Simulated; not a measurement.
# Zn (Im-3m): notebook

The runs below take Zn through single point, equation of state, with PBEsol.

Everything below comes from runs of the program. Logs are shortened: lines on timing, memory, paths and dates and some standing lists are left out, and cuts for length are marked.

### Step 1. The structure

The structure is cubic, space group Im-3m (No. 229). The conventional cell has a = 3.138 Å, b = 3.138 Å, c = 3.138 Å, α = 90.00°, β = 90.00°, γ = 90.00°. Around Zn (site symmetry m-3m) lie 8 Zn at 2.72 Å.

This isn't the form of Zn at room conditions, which is hcp.

### Step 2. Single point, PBEsol, 14.52 Å³/atom (volume scaled by 0.94)

input.yaml

```yaml
crystal:
  lattice:
    - [-1.5370068493, 1.5370068493, 1.5370068493]
    - [1.5370068493, -1.5370068493, 1.5370068493]
    - [1.5370068493, 1.5370068493, -1.5370068493]
  atoms:
    - { symbol: Zn, position: [0.0, 0.0, 0.0] }
hamiltonian:
  xc: pbesol
  pseudopotentials: { kind: paw }
kpoints:
  mp_grid: { grid: [12, 12, 12] }
scf:
  occupations: { method: fermi_dirac, width: 0.05 }
output:
  forces: true
  stress: true
  eigenvalues: true
  write_density: true
  write_potential: true
  elf: true
  volumetric_format: npy
```

Potentials or basis: built-in PAW.

On the command line:

```bash
dft run input.yaml --threads 2 --pin off --max-ram 5632MiB --backend cpu --events-out ev --progress --plain --runs-dir out
```

Output:

```text
Warning: RAYON_NUM_THREADS=2 ignored (pool sized by the plan → 2); use --threads N
Engine: dft, x86_64-unknown-linux-gnu
Pseudopotentials: kind: paw
Pseudopotential: Zn, paw, valence charge 12, recommended cutoff 420 eV (normal), Zn.paw
Functional definition: PBEsol
  exchange = pbesol_x
  correlation = pbesol_c
Crystal: 1 atoms, lattice volume = 14.524 Å³
Basis set: ecut = 420 eV, 321 PW (Γ), exchange–correlation on 36×36×36 points (8 copies of the dense FFT grid, shifted against one another)
Bands: 10, of which v1, the nominal top of the filled ones, is band 6 counted from 1 (5 counted from 0)
Symmetry: 48 space group operations
Space group: Im-3m (ITA 229), of the structure as read, at distance tolerance 2.4e-5 Å
k-points: 72 of 1728
Non-local potential: Zn, projectors of the file, l = 0: 2, l = 1: 2, l = 2: 3, l = 3: 1
PAW form: soft (Blöchl's): semilocal exchange-correlation on the pseudo side does not see the compensation charge
PAW frozen core: Zn, regenerated for the run's functional, and the local potential with it (the file was generated under x = pbe(κ = 0.804, μ = 0.2195149727645171), c = pbe(β = 0.06672455060314922))
PAW one-centre angular grid: Zn, 590 points (default); XC on 64 Gauss nodes
Initial density: superposition of atomic densities (neutral atoms: chi_scale 0, normalization atom), corrected by the library's trained network
Initial wavefunctions: pseudopotential atomic-orbital guess
Functional: x = pbesol(κ = 0.804, μ = 0.12345679012345678), c = pbesol(β = 0.046)
SCF iter   1: F=—  HF=-3280.806272 eV  |F-HF|=—  |Δ(HF+E_count)|=         —  Δρ=3.32e-3  dr2=8.47e-4  ethr=1.77e-3  ⟨swp⟩=5.0  Hψ=4682  notcnv=0
preconditioner: auto → none  [metal: Δε(μ)=0.017 eV  Ē_g=17.620 eV  σ=0.050 eV  W_gap=0.09  n_scr=0 (ndim 8)  ℏωp=33.8 eV  f_vac=0.000  D(μ)=0.53/eV (n_scr^D=0)]
SCF iter   2: F=—  HF=-3280.806156 eV  |F-HF|=—  |Δ(HF+E_count)|=   1.16e-4  Δρ=1.73e-3  dr2=2.34e-4  ethr=7.06e-6  ⟨swp⟩=2.1  Hψ=2005  notcnv=0  defer=3
SCF iter   3: F=—  HF=-3280.806011 eV  |F-HF|=—  |Δ(HF+E_count)|=   1.45e-4  Δρ=2.95e-4  dr2=3.63e-6  ethr=1.95e-6  ⟨swp⟩=2.0  Hψ=1119  notcnv=0  defer=3
SCF iter   4: F=—  HF=-3280.806015 eV  |F-HF|=—  |Δ(HF+E_count)|=   3.79e-6  Δρ=8.96e-5  dr2=6.52e-7  ethr=3.03e-8  ⟨swp⟩=2.1  Hψ=1152  notcnv=0  defer=3
iter 5 did not close the SCF: its close was put off for the readings that it lacked (scf_convergence_deferred on its scf_iter line)
SCF iter   5: F=-3280.806014 eV  HF=-3280.806014 eV  |F-HF|=1.48e-8  |Δ(HF+E_count)|=   1.55e-7  Δρ=1.28e-5  dr2=1.52e-8  ethr=5.44e-9  ⟨swp⟩=2.6  Hψ=1169  notcnv=0  defer=3
SCF iter   6: F=-3280.806014 eV  HF=-3280.806014 eV  |F-HF|=1.46e-10  |Δ(HF+E_count)|=   4.24e-9  Δρ=1.43e-6  dr2=1.84e-10  ethr=1.27e-10  ⟨swp⟩=5.2  Hψ=3933  notcnv=0
SCF 1 converged in 6 iterations: F = -3280.806014 eV  dr2 = 1.84e-10
SCF converged after 6 iterations
Free energy (F): -3280.806014 eV
Harris-Foulkes:  -3280.806014 eV  (|F-HF|=1.46e-10)
Internal energy: -3280.802177 eV  (E = F + TS)
E sigma→0 (E₀):  -3280.804095 eV
Entropy (-TS):   -0.003838 eV (-3.838 meV/atom)
Fermi energy:    11.682646 eV
--- Per-component energies (eV) ---
  E_band       = 54.496879
  E_kinetic    = 131.519303
  E_local      = -1502.179670  (includes V_loc(G=0)·N_el)
  E_nonlocal   = 611.895228
  E_hartree    = 628.845264
  E_xc         = -136.480983
  E_vxc        = -53.507039  (∫ρ·V_xc dr)
  E_paw        = -1787.791843  (= ΣΔE_a)
  E_vpaw       = -390.920434  (= ΣTr[D̂ρ^β])
  E_aug_tail   = -0.000347  (compensation charges beyond the density's cutoff)
  E_ewald      = -1227.406484
  E_core_change = 0.797355  (= ΣΔE_core)
  E_smearing   = -0.003838  (= −TS)
  E_closure    = 0.000000  (closes the sum)
  Σ components = -3280.806014   (vs F -3280.806014, Δ=0.00e0)
--- Forces (eV/Å), atoms counted from 1 ---
  atom   1  Zn     0.00000000    -0.00000000     0.00000000
  max |Σ_I F_I| component: 6.57e-31 eV/Å
--- Stress (GPa, compression-positive) ---
       -1.425558      -0.000000      -0.000000
       -0.000000      -1.425558      -0.000000
       -0.000000      -0.000000      -1.425558
  P = ⅓ Tr σ = -1.4256 GPa (-14.256 kbar)
--- Band table (eV; the first three rows and the last of 72) ---
  k-point 0: bands = ["0.8111", "3.7817", "3.7817", "3.7817", "4.3431", "4.3431", "31.6179", "31.6179", "31.6179", "32.5161"]
  k-point 1: bands = ["1.0392", "3.7586", "3.7865", "3.8387", "4.3217", "4.3446", "28.4613", "30.0354", "30.4275", "31.2962"]
  k-point 2: bands = ["1.6961", "3.6956", "3.8118", "3.9979", "4.2806", "4.3494", "24.1186", "27.8833", "28.4931", "29.8427"]
  k-point 71: bands = ["3.1492", "3.1492", "4.6264", "4.6264", "4.6264", "15.9091", "15.9091", "15.9091", "19.8430", "20.4275"]
```

Wall time 2.7 s (2 threads of Intel Xeon at 2.50GHz (Skylake/Cascade Lake), shared host); peak memory 0.29 GiB.

What came out:

| Quantity | Value |
| --- | --- |
| Free energy | -3280.8060 eV |
| Pressure | -1.4 GPa |
| Band gap on the k mesh | none (metal or under the smearing width) |

Caveat: the PAW data sets come from PBE, with cores solved anew for the run's functional, which leaves a small shift of forces and pressure.

### Step 3. Single point, PBEsol, 14.83 Å³/atom (volume scaled by 0.96)

input.yaml

```yaml
crystal:
  lattice:
    - [-1.5478311978, 1.5478311978, 1.5478311978]
    - [1.5478311978, -1.5478311978, 1.5478311978]
    - [1.5478311978, 1.5478311978, -1.5478311978]
  atoms:
    - { symbol: Zn, position: [0.0, 0.0, 0.0] }
hamiltonian:
  xc: pbesol
  pseudopotentials: { kind: paw }
kpoints:
  mp_grid: { grid: [12, 12, 12] }
scf:
  occupations: { method: fermi_dirac, width: 0.05 }
output:
  forces: true
  stress: true
  eigenvalues: true
```

Potentials or basis: built-in PAW.

On the command line:

```bash
dft run input.yaml --threads 2 --pin off --max-ram 5632MiB --backend cpu --events-out ev --progress --plain --runs-dir out
```

Run time: 2.2 s. Hardware: 2 threads of Intel Xeon at 2.50GHz (Skylake/Cascade Lake), shared host; peak memory 0.29 GiB.

It converged, with:

```yaml
Free_energy: -3280.8018 eV
Pressure: -2.9 GPa
Band_gap_on_the_k_mesh: none (metal or under the smearing width)
```

Caveat: the PAW data sets come from PBE, with cores solved anew for the run's functional, which leaves a small shift of forces and pressure.

### Step 4. Single point, PBEsol, 15.14 Å³/atom (volume scaled by 0.98)

input.yaml

```yaml
crystal:
  lattice:
    - [-1.558506233, 1.558506233, 1.558506233]
    - [1.558506233, -1.558506233, 1.558506233]
    - [1.558506233, 1.558506233, -1.558506233]
  atoms:
    - { symbol: Zn, position: [0.0, 0.0, 0.0] }
hamiltonian:
  xc: pbesol
  pseudopotentials: { kind: paw }
kpoints:
  mp_grid: { grid: [12, 12, 12] }
scf:
  occupations: { method: fermi_dirac, width: 0.05 }
output:
  forces: true
  stress: true
  eigenvalues: true
  write_density: true
  write_potential: true
  elf: true
  volumetric_format: npy
```

On the command line:

```bash
dft run input.yaml --threads 2 --pin off --max-ram 5632MiB --backend cpu --events-out ev --progress --plain --runs-dir out
```

It took 2.8 s on 2 threads of Intel Xeon at 2.50GHz (Skylake/Cascade Lake), shared host; peak memory 0.29 GiB.

The run converged. Its results:

```yaml
Free_energy: -3280.7951 eV
Pressure: -4.1 GPa
Band_gap_on_the_k_mesh: none (metal or under the smearing width)
```

Caveat: the PAW data sets come from PBE, with cores solved anew for the run's functional, which leaves a small shift of forces and pressure.

### Step 5. Single point, PBEsol, 15.45 Å³/atom

input.yaml

```yaml
crystal:
  lattice:
    - [-1.569037, 1.569037, 1.569037]
    - [1.569037, -1.569037, 1.569037]
    - [1.569037, 1.569037, -1.569037]
  atoms:
    - { symbol: Zn, position: [0.0, 0.0, 0.0] }
hamiltonian:
  xc: pbesol
  pseudopotentials: { kind: paw }
kpoints:
  mp_grid: { grid: [12, 12, 12] }
scf:
  occupations: { method: fermi_dirac, width: 0.05 }
output:
  forces: true
  stress: true
  eigenvalues: true
```

On the command line:

```bash
dft run input.yaml --threads 2 --pin off --max-ram 5632MiB --backend cpu --events-out ev --progress --plain --runs-dir out
```

Wall time 2 s (2 threads of Intel Xeon at 2.50GHz (Skylake/Cascade Lake), shared host); peak memory 0.29 GiB.

Results (log left out):

* Free energy: -3280.7862 eV
* Pressure: -5.2 GPa
* Band gap on the k mesh: none (metal or under the smearing width)

Caveat: the PAW data sets come from PBE, with cores solved anew for the run's functional, which leaves a small shift of forces and pressure.

### Step 6. Single point, PBEsol, 15.76 Å³/atom (volume scaled by 1.02)

Changes to input.yaml since step 5:

```diff
@@ -2,5 +2,5 @@
   lattice:
-    - [-1.569037, 1.569037, 1.569037]
-    - [1.569037, -1.569037, 1.569037]
-    - [1.569037, 1.569037, -1.569037]
+    - [-1.5794282763, 1.5794282763, 1.5794282763]
+    - [1.5794282763, -1.5794282763, 1.5794282763]
+    - [1.5794282763, 1.5794282763, -1.5794282763]
   atoms:
```

Potentials or basis: built-in PAW.

On the command line:

```bash
dft run input.yaml --threads 2 --pin off --max-ram 5632MiB --backend cpu --events-out ev --progress --plain --runs-dir out
```

It took 1.8 s on 2 threads of Intel Xeon at 2.50GHz (Skylake/Cascade Lake), shared host; peak memory 0.29 GiB.

Results (log left out):

| Property | Result |
| --- | --- |
| Free energy | -3280.7752 eV |
| Pressure | -6.1 GPa |
| Band gap on the k mesh | none (metal or under the smearing width) |

Caveat: the PAW data sets come from PBE, with cores solved anew for the run's functional, which leaves a small shift of forces and pressure.

### Step 7. Single point, PBEsol, 16.07 Å³/atom (volume scaled by 1.04)

Changes to input.yaml since step 6:

```diff
@@ -2,5 +2,5 @@
   lattice:
-    - [-1.5794282763, 1.5794282763, 1.5794282763]
-    - [1.5794282763, -1.5794282763, 1.5794282763]
-    - [1.5794282763, 1.5794282763, -1.5794282763]
+    - [-1.5896845915, 1.5896845915, 1.5896845915]
+    - [1.5896845915, -1.5896845915, 1.5896845915]
+    - [1.5896845915, 1.5896845915, -1.5896845915]
   atoms:
```

On the command line:

```bash
dft run input.yaml --threads 2 --pin off --max-ram 5632MiB --backend cpu --events-out ev --progress --plain --runs-dir out
```

It took 1.9 s on 2 threads of Intel Xeon at 2.50GHz (Skylake/Cascade Lake), shared host; peak memory 0.29 GiB.

The run converged. Its results:

- Free energy: -3280.7625 eV
- Pressure: -7.0 GPa
- Band gap on the k mesh: none (metal or under the smearing width)

Caveat: the PAW data sets come from PBE, with cores solved anew for the run's functional, which leaves a small shift of forces and pressure.

### Step 8. Single point, PBEsol, 16.38 Å³/atom (volume scaled by 1.06)

input.yaml

```yaml
crystal:
  lattice:
    - [-1.5998102441, 1.5998102441, 1.5998102441]
    - [1.5998102441, -1.5998102441, 1.5998102441]
    - [1.5998102441, 1.5998102441, -1.5998102441]
  atoms:
    - { symbol: Zn, position: [0.0, 0.0, 0.0] }
hamiltonian:
  xc: pbesol
  pseudopotentials: { kind: paw }
kpoints:
  mp_grid: { grid: [12, 12, 12] }
scf:
  occupations: { method: fermi_dirac, width: 0.05 }
output:
  forces: true
  stress: true
  eigenvalues: true
  write_density: true
  write_potential: true
  elf: true
  volumetric_format: npy
```

On the command line:

```bash
dft run input.yaml --threads 2 --pin off --max-ram 5632MiB --backend cpu --events-out ev --progress --plain --runs-dir out
```

Run time: 2.7 s. Hardware: 2 threads of Intel Xeon at 2.50GHz (Skylake/Cascade Lake), shared host; peak memory 0.3 GiB.

It converged, with:

| Item | Value |
| --- | --- |
| Free energy | -3280.7484 eV |
| Pressure | -7.7 GPa |
| Band gap on the k mesh | none (metal or under the smearing width) |

Caveat: the PAW data sets come from PBE, with cores solved anew for the run's functional, which leaves a small shift of forces and pressure.

### Step 9. Equation of state, PBEsol

Potentials or basis: built-in PAW.

No new run: the results of the series are fitted here.

Results:

```yaml
Equilibrium_volume: "14.25 Å³/atom (rough: see the caveat)"
Bulk_modulus: 79 GPa (rough)
```

Energy against volume, from the lowest point:
```csv
volume (Å³/atom),energy (meV/atom)
14.524,0.00
14.833,4.17
15.142,10.89
15.451,19.86
15.760,30.81
16.069,43.50
16.378,57.66
```

Caveat: the minimum lies near or beyond the end of the volumes run.
